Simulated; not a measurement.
# ZrPbO3 (Pm-3m): notebook

The runs below take ZrPbO3 through band structure, Born charges and dielectric tensor, with PBEsol.

Everything below comes from runs of the program. Logs are shortened: lines on timing, memory, paths and dates and some standing lists are left out, and cuts for length are marked.

### 1 The structure

Symmetry: Pm-3m, No. 221, cubic system. Conventional cell: a = 4.209 Å, b = 4.209 Å, c = 4.209 Å, α = 90.00°, β = 90.00°, γ = 90.00°. Pb (site symmetry m-3m) has 12 O at 2.98 Å as nearest neighbours. Zr (site symmetry m-3m) has 6 O at 2.10 Å as nearest neighbours. Around O (site symmetry 4/mmm) lie 2 Zr at 2.10 Å.

The cell is a database's computed one.

### 2 Band structure, PBEsol, spin-orbit coupling, no magnetisation

input.yaml

```yaml
crystal:
  lattice:
    - [4.208933, 0.0, 0.0]
    - [0.0, 4.208933, 0.0]
    - [0.0, 0.0, 4.208933]
  atoms:
    - { symbol: Pb, position: [0.5, 0.5, 0.5] }
    - { symbol: Zr, position: [0.0, 0.0, 0.0] }
    - { symbol: O, position: [0.0, 0.5, 0.0] }
    - { symbol: O, position: [0.0, 0.0, 0.5] }
    - { symbol: O, position: [0.5, 0.0, 0.0] }
hamiltonian:
  xc: pbesol
  pseudopotentials: { kind: paw_fr }
magnetization:
  noncollinear: true
  spin_orbit: true
kpoints:
  mp_grid: { grid: [6, 6, 6] }
  band_path:
    path:
      - [[0.0, 0.0, 0.0], [0.0, 0.5, 0.0], [0.5, 0.5, 0.0], [0.0, 0.0, 0.0], [0.5, 0.5, 0.5], [0.0, 0.5, 0.0]]
      - [[0.5, 0.5, 0.0], [0.5, 0.5, 0.5]]
    npoints: 14
scf:
  occupations: { method: fermi_dirac, width: 0.05 }
  n_extra_bands: 12
output:
  forces: true
  stress: true
  eigenvalues: true
  fatbands: false
  write_density: true
  write_potential: true
  elf: true
  volumetric_format: npy
```

Potentials or basis: built-in PAW.

The run is started by

```console
dft run input.yaml --threads 2 --pin off --max-ram 5632MiB --backend cpu --events-out ev --progress --plain --runs-dir out
```

The program printed:

```text
Warning: RAYON_NUM_THREADS=2 ignored (pool sized by the plan → 2); use --threads N
scf.n_extra_bands = 12 over 44 filled bands (N_el = 44.0): the run solves 56 bands
Engine: dft, aarch64-unknown-linux-gnu
Pseudopotentials: kind: paw_fr
Pseudopotential: Pb, paw_fr, valence charge 14, recommended cutoff 420 eV (normal), Pb.paw#standard-fr
Pseudopotential: Zr, paw_fr, valence charge 12, recommended cutoff 420 eV (normal), Zr.paw#standard-fr
Pseudopotential: O, paw_fr, valence charge 6, recommended cutoff 420 eV (normal), O.paw#standard-fr
Functional definition: PBEsol
  exchange = pbesol_x
  correlation = pbesol_c
non-collinear run that drives no moment, with spin-orbit: no starting moment large enough to seed its density (crystal.atoms[].spin), no starting occupations that ask for one, no magnetisation constraint and no magnetic field, so the semilocal B_xc is pinned to zero
Crystal: 5 atoms, lattice volume = 74.562 Å³
Basis set: ecut = 420 eV, 1419 PW (Γ), exchange–correlation on 60×60×60 points (8 copies of the dense FFT grid, shifted against one another)
Bands: 56, of which v1, the nominal top of the filled ones, is band 44 counted from 1 (43 counted from 0)
Symmetry: 48 space group operations + 48 with time reversal
Magnetic group: BNS 221.93 (UNI 1595), of the structure as read, at distance tolerance 4.2e-5 Å
k-points: 20 of 216
Projection manifold: j_resolved (fully-relativistic pseudo-atomic orbitals)
Non-local potential: Pb, projectors of the file, l = 0: 2, l = 1: 4, l = 2: 4, l = 3: 4
Non-local potential: Zr, projectors of the file, l = 0: 3, l = 1: 4, l = 2: 4, l = 3: 4
Non-local potential: O, projectors of the file, l = 0: 2, l = 1: 4, l = 2: 2
PAW form: soft (Blöchl's): semilocal exchange-correlation on the pseudo side does not see the compensation charge
PAW frozen core: Pb, regenerated for the run's functional, and the local potential with it (the file was generated under x = pbe(κ = 0.804, μ = 0.2195149727645171), c = pbe(β = 0.06672455060314922))
PAW frozen core: Zr, regenerated for the run's functional, and the local potential with it (the file was generated under x = pbe(κ = 0.804, μ = 0.2195149727645171), c = pbe(β = 0.06672455060314922))
PAW frozen core: O, regenerated for the run's functional, and the local potential with it (the file was generated under x = pbe(κ = 0.804, μ = 0.2195149727645171), c = pbe(β = 0.06672455060314922))
PAW one-centre angular grid: Pb, 590 points (default); XC on 96 Gauss nodes
PAW one-centre angular grid: Zr, 590 points (default); XC on 64 Gauss nodes
PAW one-centre angular grid: O, 110 points (default); XC on 64 Gauss nodes
Initial density: superposition of atomic densities (chi_scale 0.1, normalization cell, long waves kept (reshape's long-wave potential 0.00 eV rms))
Initial wavefunctions: pseudopotential atomic-orbital guess
Functional: x = pbesol(κ = 0.804, μ = 0.12345679012345678), c = pbesol(β = 0.046)
SCF iter   1: F=—  HF=-17610.305360 eV  |F-HF|=—  |Δ(HF+E_count)|=         —  Δρ=5.11e-2  dr2=3.66e0  dr2_m=0.00e0 (ungated)  ethr=3.10e-3  |M|=0.00e0 ∫|m|=0.00e0 μB  |m|>n=0.0e0 m-floor=0.0e0 τ_xc=0.0e0  β_m=0.30  ⟨swp⟩=6.2  Hψ=2732  notcnv=0
preconditioner: auto → Resta (q_TF=auto, 2.499 Å⁻¹)  ε∞=4.5  [insulator: Δε(μ)=2.399 eV  Ē_g=14.630 eV  σ=0.050 eV  W_gap=1.00  n_scr=18 (ndim 8)  ℏωp=27.2 eV  f_vac=0.000  D(μ)=0.00/eV (n_scr^D=0)  ε∞_Penn≈4.5]
spin=Noncollinear: Resta preconditioning applied to the charge; magnetization (m_x, m_y, m_z) channels mix plain (no charge-response kernel on spin).
SCF iter   2: F=—  HF=-17609.692056 eV  |F-HF|=—  |Δ(HF+E_count)|=   6.13e-1  Δρ=3.78e-2  dr2=1.92e0  dr2_m=0.00e0 (ungated)  ethr=3.10e-3  |M|=0.00e0 ∫|m|=0.00e0 μB  |m|>n=0.0e0 m-floor=0.0e0 τ_xc=0.0e0  β_m=0.65  ⟨swp⟩=2.0  Hψ=727  notcnv=0  defer=104
SCF iter   3: F=—  HF=-17609.057365 eV  |F-HF|=—  |Δ(HF+E_count)|=   6.35e-1  Δρ=9.73e-3  dr2=9.88e-2  dr2_m=0.00e0 (ungated)  ethr=3.10e-3  |M|=0.00e0 ∫|m|=0.00e0 μB  |m|>n=0.0e0 m-floor=0.0e0 τ_xc=0.0e0  β_m=0.61  ⟨swp⟩=3.8  Hψ=1408  notcnv=0  defer=114
SCF iter   4: F=—  HF=-17609.040321 eV  |F-HF|=—  |Δ(HF+E_count)|=   1.70e-2  Δρ=4.56e-3  dr2=9.13e-3  dr2_m=0.00e0 (ungated)  ethr=2.25e-4  |M|=0.00e0 ∫|m|=0.00e0 μB  |m|>n=0.0e0 m-floor=0.0e0 τ_xc=0.0e0  β_m=0.69  ⟨swp⟩=3.2  Hψ=910  notcnv=0  defer=114
SCF iter   5: F=—  HF=-17609.039587 eV  |F-HF|=—  |Δ(HF+E_count)|=   7.34e-4  Δρ=8.54e-4  dr2=6.84e-4  dr2_m=0.00e0 (ungated)  ethr=2.08e-5  |M|=0.00e0 ∫|m|=0.00e0 μB  |m|>n=0.0e0 m-floor=0.0e0 τ_xc=0.0e0  β_m=0.84  ⟨swp⟩=2.3  Hψ=906  notcnv=0  defer=114
SCF iter   6: F=—  HF=-17609.039734 eV  |F-HF|=—  |Δ(HF+E_count)|=   1.47e-4  Δρ=2.08e-4  dr2=3.01e-5  dr2_m=0.00e0 (ungated)  ethr=1.55e-6  |M|=0.00e0 ∫|m|=0.00e0 μB  |m|>n=0.0e0 m-floor=0.0e0 τ_xc=0.0e0  β_m=0.92  ⟨swp⟩=2.1  Hψ=752  notcnv=0  defer=114
SCF iter   7: F=—  HF=-17609.039751 eV  |F-HF|=—  |Δ(HF+E_count)|=   1.77e-5  Δρ=3.76e-5  dr2=9.80e-7  dr2_m=0.00e0 (ungated)  ethr=6.84e-8  |M|=0.00e0 ∫|m|=0.00e0 μB  |m|>n=0.0e0 m-floor=0.0e0 τ_xc=0.0e0  β_m=0.96  ⟨swp⟩=2.1  Hψ=710  notcnv=0  defer=114
SCF iter   8: F=-17609.039752 eV  HF=-17609.039752 eV  |F-HF|=1.04e-8  |Δ(HF+E_count)|=   6.32e-7  Δρ=6.63e-6  dr2=3.44e-8  dr2_m=0.00e0 (ungated)  ethr=2.27e-10  |M|=0.00e0 ∫|m|=0.00e0 μB  |m|>n=0.0e0 m-floor=0.0e0 τ_xc=0.0e0  ⟨swp⟩=15.8  Hψ=4423  notcnv=0
SCF 1 converged in 8 iterations: F = -17609.039752 eV  dr2 = 3.44e-8
NSCF: frozen V_eff on 86 k-points
SCF converged after 8 iterations
Magnetization: |M| = 0.0000 μB,  M = (+0.0000, +0.0000, +0.0000) μB
Absolute magnetization: 0.0000 μB (∫|m|)
  site 0: m = (+0.0000, +0.0000, +0.0000) μB, |m| = 0.0000 μB  (R = 1.23 Å)
  site 1: m = (+0.0000, +0.0000, +0.0000) μB, |m| = 0.0000 μB  (R = 0.87 Å)
  site 2: m = (+0.0000, +0.0000, +0.0000) μB, |m| = 0.0000 μB  (R = 0.87 Å)
  site 3: m = (+0.0000, +0.0000, +0.0000) μB, |m| = 0.0000 μB  (R = 0.87 Å)
  site 4: m = (+0.0000, +0.0000, +0.0000) μB, |m| = 0.0000 μB  (R = 0.87 Å)
Free energy (F): -17609.039752 eV
Harris-Foulkes:  -17609.039752 eV  (|F-HF|=1.04e-8)
Internal energy: -17609.039752 eV  (E = F + TS)
E sigma→0 (E₀):  -17609.039752 eV
Fermi energy:    9.886210 eV
--- Per-component energies (eV) ---
  E_band       = -152.053283
  E_kinetic    = 1140.024503
  E_local      = -2563.251169  (includes V_loc(G=0)·N_el)
  E_nonlocal   = 574.266878
  E_hartree    = 908.040337
  E_xc         = -598.797218
  E_vxc        = -604.257937  (∫ρ·V_xc dr)
  E_paw        = -13646.041279  (= ΣΔE_a)
  E_vpaw       = -514.917623  (= ΣTr[D̂ρ^β])
  E_aug_tail   = 0.007368  (compensation charges beyond the density's cutoff)
  E_ewald      = -3423.636094
  E_core_change = 0.346921  (= ΣΔE_core)
  E_smearing   = -0.000000  (= −TS)
  E_closure    = 0.000000  (closes the sum)
  Σ components = -17609.039752   (vs F -17609.039752, Δ=0.00e0)
--- Forces (eV/Å), atoms counted from 1 ---
  atom   1  Pb     0.00000000    -0.00000000     0.00000000
  atom   2  Zr    -0.00000000     0.00000000     0.00000000
  atom   3  O      0.00000000    -0.00000000    -0.00000000
  atom   4  O      0.00000000     0.00000000    -0.00000000
  atom   5  O      0.00000000    -0.00000000    -0.00000000
  max |Σ_I F_I| component: 4.47e-29 eV/Å
--- Stress (GPa, compression-positive) ---
       -7.397753       0.000000       0.000000
        0.000000      -7.397753      -0.000000
        0.000000       0.000000      -7.397753
  P = ⅓ Tr σ = -7.3978 GPa (-73.978 kbar)
--- Band table (eV; the first three rows and the last of 20) ---
  k-point 0: bands = ["-38.1217", "-38.1217", "-17.4884", "-17.4884", "-15.7568", "-15.7568", "-15.7568", "-15.7568", "-8.2986", "-8.2986", "-8.2986", "-8.2986", "-7.6775", "-7.6775", "-7.1196", "-7.1196", "-7.1196", "-7.1196", "-5.6670", "-5.6670", "-5.6405", "-5.6405", "-5.6405", "-5.6405", "2.6850", "2.6850", "6.1859", "6.1859", "6.5366", "6.5366", "6.5366", "6.5366", "7.9439", "7.9439", "7.9439", "7.9439", "7.9595", "7.9595", "8.3268", "8.3268", "8.4874", "8.4874", "8.4874", "8.4874", "12.4306", "12.4306", "12.4306", "12.4306", "12.5228", "12.5228", "13.4183", "13.4183", "15.7203", "15.7203", "15.7203", "15.7203"]
  k-point 1: bands = ["-38.1210", "-38.1210", "-17.5033", "-17.5033", "-15.8027", "-15.8027", "-15.7553", "-15.7553", "-8.2928", "-8.2928", "-8.2914", "-8.2914", "-7.5764", "-7.5764", "-7.1137", "-7.1137", "-6.9694", "-6.9694", "-5.6705", "-5.6705", "-5.6550", "-5.6550", "-5.6349", "-5.6349", "2.4826", "2.4826", "6.2589", "6.2589", "6.5604", "6.5604", "6.5897", "6.5897", "7.7593", "7.7593", "7.7765", "7.7765", "7.8882", "7.8882", "7.8942", "7.8942", "8.3488", "8.3488", "8.4487", "8.4487", "12.4693", "12.4693", "12.7657", "12.7657", "12.9857", "12.9857", "13.0771", "13.0771", "14.8264", "14.8264", "15.5979", "15.5979"]
  k-point 2: bands = ["-38.1196", "-38.1196", "-17.5345", "-17.5345", "-15.8877", "-15.8877", "-15.7522", "-15.7522", "-8.2811", "-8.2811", "-8.2794", "-8.2794", "-7.4538", "-7.4538", "-7.1013", "-7.1013", "-6.5661", "-6.5661", "-5.6876", "-5.6876", "-5.6744", "-5.6744", "-5.6171", "-5.6171", "2.1398", "2.1398", "5.6947", "5.6947", "6.4013", "6.4013", "6.5716", "6.5716", "7.4383", "7.4383", "7.4928", "7.4928", "7.7711", "7.7711", "8.1926", "8.1926", "8.3547", "8.3547", "8.4438", "8.4438", "11.6295", "11.6295", "12.4944", "12.4944", "13.5064", "13.5064", "13.8021", "13.8021", "14.5046", "14.5046", "15.5135", "15.5135"]
  k-point 19: bands = ["-38.1132", "-38.1132", "-17.6541", "-17.6541", "-16.0075", "-16.0075", "-16.0075", "-16.0075", "-8.2914", "-8.2914", "-8.2914", "-8.2914", "-6.5356", "-6.5356", "-6.2110", "-6.2110", "-6.2110", "-6.2110", "-5.5183", "-5.5183", "-5.5183", "-5.5183", "-5.4406", "-5.4406", "2.9708", "2.9708", "4.3602", "4.3602", "4.6216", "4.6216", "4.6216", "4.6216", "5.1340", "5.1340", "5.1340", "5.1340", "5.3796", "5.3796", "8.8721", "8.8721", "8.8901", "8.8901", "8.8901", "8.8901", "12.9801", "12.9801", "14.8380", "14.8380", "14.8380", "14.8380", "15.7385", "15.7385", "15.7385", "15.7385", "15.8331", "15.8331"]
```

Wall time 33 s (2 threads of Arm Neoverse V2, shared host); peak memory 0.75 GiB.

Results:

```yaml
Free_energy: -17609.0398 eV
Pressure: -7.4 GPa
Band_gap_on_the_k_mesh: 1.88 eV, indirect (least direct gap 1.99 eV)
Band_gap_along_the_path: 1.88 eV, indirect (least direct gap 1.99 eV)
```

Levels at the corners of the path, in eV from the valence-band top:
| point | band 42 | band 43 | band 44 | band 45 | band 46 | band 47 |
| --- | --- | --- | --- | --- | --- | --- |
| Γ | -0.42 | -0.42 | -0.42 | 3.53 | 3.53 | 3.53 |
| X | -0.45 | -0.12 | -0.12 | 1.88 | 1.88 | 3.60 |
| M | -0.88 | 0.00 | 0.00 | 2.97 | 2.97 | 4.65 |
| Γ | -0.42 | -0.42 | -0.42 | 3.53 | 3.53 | 3.53 |
| R | -0.01 | -0.01 | -0.01 | 4.08 | 4.08 | 5.93 |
| X | -0.45 | -0.12 | -0.12 | 1.88 | 1.88 | 3.60 |
| M | -0.88 | 0.00 | 0.00 | 2.97 | 2.97 | 4.65 |
| R | -0.01 | -0.01 | -0.01 | 4.08 | 4.08 | 5.93 |

Caveat: the pressure holds a Pulay correction of +0.5 GPa for the finite cutoff; the PAW data sets come from PBE, with cores solved anew for the run's functional, which leaves a small shift of forces and pressure.

(Part 1 of 2 ends here.)
